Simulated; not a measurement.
Space group I-42d (No. 122). a = 5.500 Å, b = 5.500 Å, c = 8.608 Å, α = 90.00°, β = 90.00°, γ = 90.00°
| atom | site | symmetry | x | y | z |
| --- | --- | --- | --- | --- | --- |
| Si | 4a | -4.. | 0.0000 | 0.0000 | 0.0000 |
| S | 8d | .2. | 0.2253 | 0.2500 | 0.1250 |

Equation of state of this SiS2 structure (not necessarily the ground state), with shape and atoms relaxed at each volume where symmetry leaves them free. Method: DFT PBEsol, scalar-relativistic, plane waves, PAW.

Settings: cutoff 420 eV, Γ-centred mesh 6×6×6 on the computed 6-atom cell, Gaussian smearing of 0.02 eV; no spin polarisation.

```tsv
V (Å³/atom)	E − E(largest V) (meV/atom)	P (GPa)	gap on mesh (eV)
19.097	16.34	4.21	2.19
19.748	2.04	2.93	2.36
20.399	-7.46	1.82	2.55
21.050	-12.72	0.89	2.75
21.701	-14.44	0.01	2.90
22.352	-12.95	-0.72	3.04
23.003	-8.85	-1.31	3.17
23.871	0.00	-1.94	3.33
```

**Question.** Fit a third-order Birch–Murnaghan equation to E(V).

**Answer.** V0 = 21.71 Å³/atom, B0 = 25 GPa, B0' = 4.1.

Run times: 5 of the runs behind this (inputs of 6 atoms) needed 8.1 to 31 s of wall time each (median 21 s), on 2 to 4 threads of Intel Xeon 6975P-C (Granite Rapids) or Intel Xeon Platinum 8259CL (Skylake/Cascade Lake). The hosts were shared, so the times are rough. The program was a development build.
